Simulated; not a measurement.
**TlI: one input, then a changed one**

The cell is COD entry 9008795, as deposited and not checked against the literature; nothing was relaxed.

First run: DFT, PBE, all-electron PAW with datasets made for the crystal, scalar-relativistic.

Command: `dft run input.yaml --threads 1 --pin off --max-ram 2048MiB --backend cpu --events-out ev --progress --plain --runs-dir out` The run took 10 s on 1 thread of Arm Neoverse V1, with other jobs on the host, peak memory 0.45 GiB.

```yaml
crystal:
  lattice:
    - [4.198, 0.0, 0.0]
    - [0.0, 4.198, 0.0]
    - [0.0, 0.0, 4.198]
  atoms:
    - { symbol: Tl, position: [0.0, 0.0, 0.0] }
    - { symbol: I, position: [0.5, 0.5, 0.5] }
kpoints:
  mp_grid: { grid: [6, 6, 6] }
  band_path:
    path:
      - [0.0, 0.0, 0.0]
      - [0.0, 0.5, 0.0]
      - [0.5, 0.5, 0.0]
      - [0.0, 0.0, 0.0]
      - [0.5, 0.5, 0.5]
      - [0.0, 0.5, 0.0]
      - [0.5, 0.5, 0.5]
      - [0.5, 0.5, 0.0]
    npoints: 8
scf:
  occupations: { method: fermi_dirac, width: 0.03 }
hamiltonian:
  xc: pbe
  pseudopotentials: { kind: all_electron, datasets: crystal }
output:
  forces: true
  stress: true
  eigenvalues: true
  efg: { contact_densities: true }
```

Result: converged; pressure 1.21 GPa; gap on the k mesh 1.62 eV; 8 SCF iterations.

Spin–orbit coupling is left out, though it moves levels of the heavy atoms by tenths of an eV or more.

The input is then changed:

```diff
@@ -22,4 +22,6 @@
 scf:
   occupations: { method: fermi_dirac, width: 0.03 }
+  mixing: { algorithm: msr1, beta: 0.2 }
+  algorithm: density_mixing
 hamiltonian:
   xc: pbe
@@ -30,3 +32,4 @@
   eigenvalues: true
   efg: { contact_densities: true }
+accuracy: high
```

Problem. Predict the outcome of the changed run.

Solution. It was refused before any iteration. The program says:
```
Error: hamiltonian.pseudopotentials.datasets: crystal, beside a feature not held to (accuracy, as the run sets its own cutoffs) — the datasets of this kind: all_electron run are made for its crystal, and no such run has been held to what stands beside, or a reason given rules it out; change each as told or leave it out, or set another kind (and leave the keys of all_electron out)
```
